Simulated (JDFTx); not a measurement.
The system is TiS2.

```
Ti S
1.0
     3.41200    0.00000    0.00000
    -1.70600    2.95488    0.00000
     0.00000    0.00000    5.69500
Ti S
1 2
Direct
  0.00000 0.00000 0.00000
  0.66667 0.33333 0.75000
  0.33333 0.66667 0.25000
```

Base run:

- Program: JDFTx 1.7.0 (patched build)
- Functional: PBEsol
- Potentials or basis: PseudoDojo-SR-PBEsol-0.4.1-standard with smoothed tails
- Cutoff: 1143 eV
- Density cutoff: 9143 eV
- k mesh: 9 × 9 × 5
- Occupations: fermi-dirac, width 0.05 eV
- Spin: no spin polarisation

Its results: band gap on the k mesh none (metal or under the smearing width); pressure -3.6 GPa; largest force 0.275 eV/Å.

Q: The run is repeated on the same cell with these changes: functional from PBEsol to LDA; potentials or basis from PseudoDojo-SR-PBEsol-0.4.1-standard with smoothed tails to PseudoDojo-SR-LDA-0.4.1-standard with smoothed tails. What comes out?

A: Band gap on the k mesh none (metal or under the smearing width); pressure -6.3 GPa; largest force 0.432 eV/Å.

Caveats: the empty levels aren't tightly converged (some runs).

Wall time of the runs with 3 atoms in the input: LDA single point, 4.7 min; PBEsol single point, 4.8 min. They ran on one thread of Arm Neoverse V2. Launch command: `jdftx -c 1 -i TiS2.in -o TiS2.out`. Each time covers all that its run computed. The hosts were shared, so the times are rough.
